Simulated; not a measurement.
# SnS2: a relaxation

Aim: relax the cell and atoms of SnS2.

Computed with an electronic-structure code (DFT PBEsol, scalar-relativistic, plane waves, PAW, unless a step's input says otherwise).

### 1 The structure to begin with

Symmetry: P6_3mc, No. 186, hexagonal system. Conventional cell: a = 3.676 Å, b = 3.676 Å, c = 12.339 Å, α = 90.00°, β = 90.00°, γ = 120.00°. Sn (site symmetry 3m) is surrounded by 6 S at 2.58 Å. Around S (site symmetry 3m) lie 3 Sn at 2.58 Å.

As a file:

```cif
data_structure
_symmetry_space_group_name_H-M 'P 1'
_symmetry_Int_Tables_number 1
_cell_length_a 3.6758
_cell_length_b 3.6758
_cell_length_c 12.3389
_cell_angle_alpha 90.000
_cell_angle_beta 90.000
_cell_angle_gamma 120.000
_cell_volume 144.39
loop_
_atom_site_label
_atom_site_type_symbol
_atom_site_fract_x
_atom_site_fract_y
_atom_site_fract_z
_atom_site_occupancy
Sn1 Sn 0.33333 0.66667 0.62501 1
Sn2 Sn 0.66667 0.33333 0.12501 1
S1 S 0.66667 0.33333 0.74340 1
S2 S 0.33333 0.66667 0.24340 1
S3 S 0.00000 0.00000 0.00659 1
S4 S 0.00000 0.00000 0.50659 1
```

The structure comes from the Materials Project (structure only).

### 2 Probe: one point at the start

input.yaml reads:

```yaml
crystal:
  lattice:
    - [3.6758468805, 0.0, 0.0]
    - [-1.8379234402, 3.1833767789, 0.0]
    - [0.0, 0.0, 12.33894862]
  atoms:
    - { symbol: Sn, position: [0.33333333, 0.66666667, 0.62501007] }
    - { symbol: Sn, position: [0.66666667, 0.33333333, 0.12501007] }
    - { symbol: S, position: [0.66666667, 0.33333333, 0.74340412] }
    - { symbol: S, position: [0.33333333, 0.66666667, 0.24340412] }
    - { symbol: S, position: [0.0, 0.0, 0.00658781] }
    - { symbol: S, position: [0.0, 0.0, 0.50658781] }
basis:
  ecutwfc: 420
kpoints:
  mp_grid: { grid: [6, 6, 2] }
hamiltonian:
  xc: pbesol
scf:
  occupations: { method: gaussian, width: 0.1 }
output:
  forces: true
  stress: true
  eigenvalues: true
```

Started as:

```
> dft run input.yaml --threads 4 --pin off --max-ram 9216MiB --backend cpu --events-out ev --progress --plain --runs-dir out
```

Output, cut to the lines that bear on the results:

```text
Warning: RAYON_NUM_THREADS=4 ignored (pool sized by the plan → 4); use --threads N
[...]
Pseudopotentials: kind: paw
Pseudopotential: Sn, paw, valence charge 14, recommended cutoff 420 eV (normal), Sn.paw
Pseudopotential: S, paw, valence charge 6, recommended cutoff 420 eV (normal), S.paw
Functional definition: PBEsol
[...]
Crystal: 6 atoms, lattice volume = 144.386 Å³
Basis set: ecut = 420 eV, 2837 PW (Γ), exchange–correlation on 50×50×180 points (8 copies of the dense FFT grid, shifted against one another)
Bands: 32, of which v1, the nominal top of the filled ones, is band 26 counted from 1 (25 counted from 0)
Symmetry: 12 space group operations
Space group: P63mc (ITA 186), of the structure as read, at distance tolerance 5.2e-5 Å
[...]
SCF converged after 7 iterations
Free energy (F): -15441.643711 eV
[...]
E sigma→0 (E₀):  -15441.643711 eV
Fermi energy:    6.188813 eV
[...]
--- Forces (eV/Å), atoms counted from 1 ---
  atom   1  Sn     0.00000000     0.00000000     0.00030286
  atom   2  Sn    -0.00000000    -0.00000000     0.00030286
  atom   3  S      0.00000000     0.00000000     0.04095414
  atom   4  S     -0.00000000    -0.00000000     0.04095414
  atom   5  S     -0.00000000     0.00000000    -0.04130848
  atom   6  S      0.00000000    -0.00000000    -0.04130848
[...]
--- Stress (GPa, compression-positive) ---
       -0.845733       0.000000       0.000000
        0.000000      -0.845733       0.000000
       -0.000000       0.000000       0.069049
  P = ⅓ Tr σ = -0.5408 GPa (-5.408 kbar)
--- Band table (eV; the first three rows and the last of 14) ---
[...]
```

It took 0.86 s on 4 threads of Intel Xeon 6975P-C (Granite Rapids), shared host; peak memory 0.45 GiB.

Read-out: pressure -0.5 GPa, largest force 0.04 eV/Å, gap on this mesh 1.34 eV. The gap decides the next run's mesh: 9×9×4 points and a smearing of 0.02 eV.

(Continued in part 2 of 3.)
